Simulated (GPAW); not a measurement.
Crystal: BaTaO3.

```
Ta Ba O
1.0
     4.13085    0.00000    0.00000
     0.00000    4.13085    0.00000
     0.00000    0.00000    4.13085
Ta Ba O
1 1 3
Direct
  0.50000 0.50000 0.50000
  0.00000 0.00000 0.00000
  0.50000 0.50000 0.00000
  0.50000 0.00000 0.50000
  0.00000 0.50000 0.50000
```

The cell comes from a database or a generator and needn't be the stable form of this composition.

Program: GPAW 26.7.0. Alike in all runs: task band structure; potentials or basis PAW data sets generated in the run's folder for this functional, pw; no spin polarisation; cell as given; k mesh 7 × 7 × 7; cutoff (eV) 800; smearing fermi-dirac 0.05 eV.

Problem. Order these runs on this cell by their pressure, lowest first.
A. level PBEsol+U; U Ta d U = 6 eV
B. level PBEsol
C. level PBEsol+U; U Ta d U = 8 eV
D. level PBEsol+U; U Ta d U = 3 eV

Solution. B (-7.0 GPa), D (-4.6 GPa), A (-1.9 GPa), C (0.1 GPa).

Caveats: an odd number of electrons without spin polarisation forces a metal; a magnetic or distorted state may lie lower; U without spin polarisation on a metal has little footing (some runs).

Wall time of the runs with 5 atoms in the input: PBEsol band structure, 3.2 min; PBEsol+U band structure (3 runs), 3.8 to 4.7 min each. They ran on one thread of Intel Xeon Platinum 8488C (Sapphire Rapids). This isn't a like-for-like benchmark. The hosts were shared with other jobs.
